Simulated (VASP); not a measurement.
# Na2Te in VASP: one cell, several levels of theory, part 2 of 2

VASP 6.6.1, plane waves, PAW.

## Step 3: r2SCAN at this geometry

The COD entry's cell or inner coordinates are ideal or old and differ from later refinements, so a difference from it is no clean test against experiment.

File INCAR:

```
ENCUT = 520.000000
SIGMA = 0.010000
EDIFF = 1.00e-07
ALGO = Normal
METAGGA = R2SCAN
PREC = Accurate
IBRION = -1
ISIF = 2
ISMEAR = 0
NBANDS = 17
NELM = 120
NSW = 0
LASPH = .TRUE.
LCHARG = .FALSE.
LWAVE = .FALSE.
LREAL = .FALSE.
```

File KPOINTS:

```
KPOINTS created by Atomic Simulation Environment
0
Gamma
6 6 6
0 0 0
```

File KPOINTS_OPT:

```
special points
6
Reciprocal
0.0000000000 0.0000000000 0.0000000000 1
0.5000000000 0.0000000000 0.5000000000 1
0.6250000000 0.2500000000 0.6250000000 1
0.3750000000 0.3750000000 0.7500000000 1
0.5000000000 0.5000000000 0.5000000000 1
0.5000000000 0.2500000000 0.7500000000 1
```

File POSCAR:

```
Na Te
 1.0000000000000000
     0.0000000000000000    3.5411844710999998    3.6390756048999999
     3.5411844710999998    0.0000000000000000    3.6390756048999999
     3.5411844710999998    3.5411844710999998    0.0000000000000000
 Na  Te
   2   1
Cartesian
  1.7705922355500003  1.7705922355500003  1.8195378024500004
  5.3117767066500008  5.3117767066500008  5.4586134073500006
  0.0000000000000000  0.0000000000000000  0.0000000000000000
```

Command:

```bash
$ mpirun -np 1 vasp_std
```

Standard output, without the iteration lines:

```text
POSCAR found type information on POSCAR NaTe
 POSCAR found :  2 types and       3 ions
 -----------------------------------------------------------------------------
|                                                                             |
|                                                                             |
|     You enforced a specific xc type in the INCAR file but a different       |
|     I HOPE YOU KNOW WHAT YOU ARE DOING!                                     |
|                                                                             |
 -----------------------------------------------------------------------------

 LDA part: xc-table for (None), standard interpolation
 POSCAR, INCAR and KPOINTS ok, starting setup
 FFT: planning ... GRIDC
 FFT: planning ... GRID_SOFT
 FFT: planning ... GRID
 WAVECAR not read
 entering main loop
 Start KPOINTS_OPT (optional k-point list driver)
k-point batch [1-6\6]
```

OSZICAR:

```text
N       E                     dE             d eps       ncg     rms          rms(c)
DAV:   1     0.116073298049E+03    0.11607E+03   -0.10160E+04  1020   0.116E+03
DAV:   2    -0.283406906951E+02   -0.14441E+03   -0.14135E+03  1049   0.309E+02
DAV:   3    -0.375768737472E+02   -0.92362E+01   -0.92012E+01  1383   0.841E+01
DAV:   4    -0.377385817894E+02   -0.16171E+00   -0.16161E+00  1178   0.120E+01
DAV:   5    -0.377440789330E+02   -0.54971E-02   -0.54970E-02  1438   0.207E+00    0.289E+00
DAV:   6    -0.359366385610E+02    0.18074E+01   -0.63620E-01  1103   0.790E+00    0.258E+00
DAV:   7    -0.358976560749E+02    0.38982E-01   -0.46406E-01  1070   0.382E+00    0.126E+00
DAV:   8    -0.359016694780E+02   -0.40134E-02   -0.25002E-02  1143   0.933E-01    0.852E-01
DAV:   9    -0.359045679182E+02   -0.28984E-02   -0.60397E-03  1053   0.690E-01    0.377E-01
DAV:  10    -0.359044743909E+02    0.93527E-04   -0.40129E-04  1120   0.109E-01    0.133E-01
DAV:  11    -0.359047715227E+02   -0.29713E-03   -0.14598E-04  1134   0.732E-02    0.798E-02
DAV:  12    -0.359047093861E+02    0.62137E-04   -0.60439E-06  1223   0.215E-02    0.105E-02
DAV:  13    -0.359046994773E+02    0.99088E-05   -0.10387E-06  1169   0.545E-03    0.620E-03
DAV:  14    -0.359046941639E+02    0.53134E-05   -0.95143E-08  1007   0.212E-03    0.245E-03
DAV:  15    -0.359046936241E+02    0.53979E-06   -0.83019E-09   631   0.114E-03    0.113E-03
DAV:  16    -0.359046932258E+02    0.39833E-06   -0.18226E-09   620   0.489E-04    0.296E-04
DAV:  17    -0.359046931956E+02    0.30146E-07   -0.63711E-10   592   0.293E-04
   1 F= -.35904693E+02 E0= -.35904693E+02  d E =-.484686E-62
       N       E                     dE             ncg
DAV:   1     0.153159978055E+03   -0.36376E+04      204
DAV:   2    -0.688955461151E+03   -0.84212E+03      220
DAV:   3    -0.737396981420E+03   -0.48442E+02      275
DAV:   4    -0.738208603045E+03   -0.81162E+00      248
DAV:   5    -0.738239996458E+03   -0.31393E-01      294
DAV:   6    -0.738240533617E+03   -0.53716E-03      263
DAV:   7    -0.738240541491E+03   -0.78740E-05      287
DAV:   8    -0.738240541578E+03   -0.86130E-07      247
```

Parts of OUTCAR:

```text
k-points           NKPTS =     30   k-points in BZ     NKDIM =     30   number of bands    NBANDS=     17

   NELECT =      20.0000    total number of electrons

   dimension x,y,z NGX =    40 NGY =   40 NGZ =   40
   dimension x,y,z NGXF=    80 NGYF=   80 NGZF=   80

  energy-cutoff  :      520.00
  volume of cell :       91.27
      direct lattice vectors                 reciprocal lattice vectors
     0.000000000  3.541184471  3.639075605    -0.141195694  0.141195694  0.137397530
     3.541184471  0.000000000  3.639075605     0.141195694 -0.141195694  0.137397530
     3.541184471  3.541184471  0.000000000     0.141195694  0.141195694 -0.137397530

 k-points in reciprocal lattice and weights: KPOINTS created by Atomic Simulation Env
   0.00000000  0.00000000  0.00000000       0.005
   0.16666667 -0.00000000  0.00000000       0.037
   0.33333333  0.00000000  0.00000000       0.037
   0.50000000 -0.00000000  0.00000000       0.019
   0.16666667  0.16666667  0.00000000       0.009
   0.33333333  0.16666667  0.00000000       0.037
   0.50000000  0.16666667  0.00000000       0.037
  -0.33333333  0.16666667  0.00000000       0.037
[... 22 more k-points ...]

 E-fermi :   0.9092

 k-point     1 :       0.0000    0.0000    0.0000
  band No.  band energies     occupation
      1     -22.9954      2.00000
      2     -22.9951      2.00000
      3     -22.9832      2.00000
      4     -22.9706      2.00000
      5     -22.9704      2.00000
      6     -22.9668      2.00000
      7      -8.7481      2.00000
      8       0.7341      2.00000
      9       0.7936      2.00000
     10       0.7936      2.00000
     11       3.6162      0.00000
     12       7.2080      0.00000
     13       7.2082      0.00000
     14       7.2304      0.00000
     15       8.7110      0.00000
     16       9.0341      0.00000
     17      10.1947      0.00000

 k-point     2 :       0.1667   -0.0000    0.0000
  band No.  band energies     occupation
      1     -22.9939      2.00000
      2     -22.9938      2.00000
      3     -22.9824      2.00000
      4     -22.9725      2.00000
      5     -22.9724      2.00000
      6     -22.9681      2.00000
      7      -8.6815      2.00000
      8       0.1135      2.00000
      9       0.6933      2.00000
     10       0.7484      2.00000
     11       4.3476      0.00000
     12       7.0737      0.00000
     13       7.3490      0.00000
     14       7.3842      0.00000
     15       8.3172      0.00000
     16       8.4994      0.00000
     17       9.9322      0.00000

 k-point     3 :       0.3333    0.0000    0.0000
  band No.  band energies     occupation
      1     -22.9903      2.00000
      2     -22.9895      2.00000
      3     -22.9801      2.00000
      4     -22.9777      2.00000
      5     -22.9770      2.00000
      6     -22.9715      2.00000
      7      -8.5405      2.00000
      8      -0.7745      2.00000
      9       0.5789      2.00000
     10       0.6637      2.00000
     11       5.0194      0.00000
     12       6.9236      0.00000
     13       7.1047      0.00000
     14       7.3075      0.00000
     15       9.1778      0.00000
     16       9.2289      0.00000
     17       9.7618      0.00000

 k-point     4 :       0.5000   -0.0000    0.0000
  band No.  band energies     occupation
      1     -22.9855      2.00000
      2     -22.9839      2.00000
      3     -22.9839      2.00000
      4     -22.9828      2.00000
      5     -22.9760      2.00000
      6     -22.9757      2.00000
      7      -8.4657      2.00000
      8      -1.1301      2.00000
      9       0.5257      2.00000
     10       0.6238      2.00000
     11       5.0874      0.00000
     12       6.7186      0.00000
     13       6.8825      0.00000
     14       7.4202      0.00000
     15      10.7509      0.00000
     16      10.7656      0.00000
     17      10.9441      0.00000

 k-point     5 :       0.1667    0.1667    0.0000
  band No.  band energies     occupation
      1     -22.9964      2.00000
      2     -22.9962      2.00000
      3     -22.9775      2.00000
      4     -22.9738      2.00000
      5     -22.9699      2.00000
      6     -22.9697      2.00000
      7      -8.6626      2.00000
      8       0.0894      2.00000
      9       0.6259      2.00000
     10       0.6259      2.00000
     11       4.5585      0.00000
     12       6.7329      0.00000
     13       7.2161      0.00000
     14       7.7278      0.00000
     15       7.7280      0.00000
     16       9.3432      0.00000
     17      11.1473      0.00000

 k-point     6 :       0.3333    0.1667    0.0000
  band No.  band energies     occupation
      1     -22.9957      2.00000
      2     -22.9955      2.00000
      3     -22.9800      2.00000
      4     -22.9724      2.00000
      5     -22.9712      2.00000
      6     -22.9711      2.00000
      7      -8.5476      2.00000
      8      -0.5398      2.00000
      9       0.4268      2.00000
     10       0.5093      2.00000
     11       5.1802      0.00000
     12       6.5329      0.00000
     13       6.8313      0.00000
     14       7.8388      0.00000
     15       8.7216      0.00000
     16       9.8072      0.00000
     17      10.6131      0.00000

 k-point     7 :       0.5000    0.1667    0.0000
  band No.  band energies     occupation
      1     -22.9924      2.00000
      2     -22.9913      2.00000
      3     -22.9848      2.00000
      4     -22.9763      2.00000
      5     -22.9755      2.00000
      6     -22.9678      2.00000
      7      -8.4469      2.00000
      8      -0.9637      2.00000
      9       0.1680      2.00000
     10       0.5063      2.00000
     11       5.5055      0.00000
     12       6.1433      0.00000
     13       7.4186      0.00000
     14       7.7476      0.00000
     15       9.5268      0.00000
     16      10.7569      0.00000
     17      11.3080      0.00000

[... the tables of k-points 8 to 30 left out ...]

  Total        0.7904849      0.7904849      0.4614171      0.0000000      0.0000000      0.0000000
  in kB       13.8766936     13.8766936      8.1000199      0.0000000      0.0000000      0.0000000
  external PRESSURE =      11.9511357 kB  Pullay stress =       0.0000000 kB

 POSITION                                       TOTAL-FORCE (eV/Angst)
 -----------------------------------------------------------------------------------
      1.77059      1.77059      1.81954        -0.000000      0.000000      0.000000
      5.31178      5.31178      5.45861        -0.000000      0.000000     -0.000000
      0.00000      0.00000      0.00000         0.000000     -0.000000      0.000000
 -----------------------------------------------------------------------------------
    total drift:                                0.000000     -0.000000      0.000000

  FREE ENERGIE OF THE ION-ELECTRON SYSTEM (eV)
  ---------------------------------------------------
  free  energy   TOTEN  =       -35.9046931956 eV

  energy  without entropy=      -35.9046931956  energy(sigma->0) =      -35.90469320
```

Run time: 2.4 min. Hardware: 1 MPI rank of Intel Xeon Platinum 8488C, shared host; peak memory 0.27 GiB.

The levels at the points of KPOINTS_OPT are read from vasprun.xml.

Band energies at the special points (eV, zero at the top of v, the last band that the electrons fill by count):

| point | v−1 | v | c | c+1 |
| --- | --- | --- | --- | --- |
| Γ | 0.00 | 0.00 | 2.82 | 6.41 |
| X | -0.68 | -0.68 | 3.33 | 4.81 |
| U | -1.19 | -0.54 | 3.99 | 5.69 |
| K | -1.16 | -0.45 | 4.06 | 5.86 |
| L | -0.27 | -0.17 | 4.29 | 5.93 |
| W | -1.24 | -0.78 | 4.50 | 6.50 |

Gap with r2SCAN: 2.82 eV, direct (Γ). Pressure: 1.20 GPa; the forces vanish within 0.01 eV/Å.

## Step 4: Summary

What follows sums up all 2 parts.

| level | gap (eV) | pressure (GPa) |
| --- | --- | --- |
| PBE | 2.21 | 1.76 |
| r2SCAN | 2.82 | 1.20 |

The gap runs from 2.21 eV (PBE) to 2.82 eV (r2SCAN). Spin-orbit coupling is left out, though the cell holds Te (Z = 52); in an element this heavy it can shift bands and gaps by tenths of an eV. The pressure is highest with PBE (1.8 GPa) and lowest with r2SCAN (1.2 GPa), which orders the cells that they would relax to.
